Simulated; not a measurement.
**TaMoW: single point with PBEsol**

The system is TaMoW.

```xyz
3
Lattice="0.0000 2.2861 6.7469 1.6019 0.0000 6.7469 1.6019 2.2861 0.0000" Properties=species:S:1:pos:R:3 pbc="T T T"
W     1.6019    2.2861    4.5351
Ta    1.6019    2.2861    8.9910
Mo    1.6019    2.2861   13.4613
```

The cell comes from a database or a generator and needn't be the stable form of this composition.

```
Program             : unnamed code
Task                : single point
Functional          : PBEsol
Potentials or basis : built-in PAW
Cutoff              : 420 eV (not typed: the program's choice for these potentials)
k mesh              : 10 × 10 × 10
Occupations         : fermi-dirac, width 0.05 eV
Spin                : no spin polarisation
```

```yaml
Pressure: -5.9 GPa
Largest_force: 0.028 eV/Å
Band_gap_on_the_k_mesh: none (metal or under the smearing width)
```

Forces in eV/Å, atoms in the order of the input:
```
W    0.000  0.000 -0.028
Ta   0.000  0.000  0.011
Mo   0.000  0.000  0.016
```

Stress tensor (GPa, compression positive):
```
-6.37  0.00  0.00
 0.00 -5.73  0.00
 0.00  0.00 -5.75
```

Levels at points of the mesh, in eV from the Fermi level:
```tsv
k point	band 17	band 18	band 19	band 20	band 21	band 22	band 23	band 24	band 25
(0.00, 0.00, 0.00)	-1.82	-0.71	-0.69	-0.54	-0.12	-0.09	1.85	2.00	2.45
(0.00, 0.00, -0.50)	-2.57	-2.00	-0.75	-0.42	1.55	1.75	2.33	2.71	3.34
(0.00, -0.50, -0.50)	-1.88	-1.43	-1.17	-0.88	0.85	1.41	4.24	5.49	5.67
(-0.50, 0.00, -0.50)	-3.63	-2.73	1.39	1.78	1.83	2.44	2.55	3.22	3.76
(-0.50, -0.50, 0.00)	-1.28	-0.89	-0.46	-0.35	0.00	1.32	1.38	1.70	1.98
```

It took 11 s on 2 threads of Intel(R) Xeon(R) Platinum 8259CL CPU @ 2.50GHz (Skylake/Cascade Lake) (shared host), peak memory 0.57 GiB.

Caveat: the PAW data sets come from PBE, with cores solved anew for the run's functional, which leaves a small shift of forces and pressure. The run has no spin-orbit coupling, so splittings on Ta, W are missing.
